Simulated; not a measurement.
# CuPt: the effect of functional

Crystal: CuPt.

```
Pt Cu
1.0
     1.38022    0.79687    4.30031
    -1.38022    0.79687    4.30031
     0.00000   -1.59375    4.30031
Pt Cu
1 1
Direct
  0.50000 0.50000 0.50000
  0.00000 0.00000 0.00000
```

The cell comes from a database or a generator and needn't be the stable form of this composition.

The cell isn't the ideal one: volume scaled by 1.04.

Alike in all runs:

* Program: an electronic-structure code
* Task: single point
* Potentials or basis: all-electron LAPW, scalar-relativistic
* Cutoff: 279 eV (chosen from the basis error)
* Basis error allowed: 0.001 eV/atom
* k mesh: 11 × 11 × 11
* Occupations: fermi-dirac, width 0.05 eV
* Spin: no spin polarisation

Question: One run gave: pressure -11.3 GPa. Which functional did it use?
A. PBEsol
B. r2SCAN
C. LDA

Answer: A.

```tsv
functional	pressure (GPa)
LDA	-16.5
PBEsol	-11.3
r2SCAN	-8.0
```

Wall-clock times with 2 atoms in the input: PBEsol single point, 56 s; LDA single point, 56 s; r2SCAN single point, 68 s. They ran on one thread of Intel Xeon at 2.7 GHz. This isn't a like-for-like benchmark. The hosts were shared, so the times are rough. The program was a development build.
